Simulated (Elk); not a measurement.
Crystal: CaSe.

```xyz
2
Lattice="0.0000 2.9560 2.9560 2.9560 0.0000 2.9560 2.9560 2.9560 0.0000" Properties=species:S:1:pos:R:3 pbc="T T T"
Se    2.9560    2.9560    2.9560
Ca    0.0000    0.0000    0.0000
```

Base run:

- Program: Elk 11.2.3 (patched build)
- Functional: TB-mBJ
- Potentials or basis: APW+lo
- rgkmax: 8
- k mesh: 8 × 8 × 8
- Occupations: fermi-dirac, width 0.05 eV
- Spin: no spin polarisation

Its results: band gap on the k mesh 2.82 eV, indirect (least direct gap 3.67 eV).

**Question.** The run is repeated on the same cell with these changes: functional from TB-mBJ to PBEsol. What comes out?

**Answer.** Band gap on the k mesh 1.93 eV, indirect (least direct gap 2.88 eV).

Caveats: this is a model potential without an energy functional, so only levels have meaning (some runs).

Wall-clock times with 2 atoms in the input: PBEsol band structure, 13 s; TB-mBJ band structure, 54 s. They ran on 2 threads of AMD EPYC 7R43 (Zen 3). Each time covers all that its run computed. The hosts were shared with other jobs, which can slow a run.
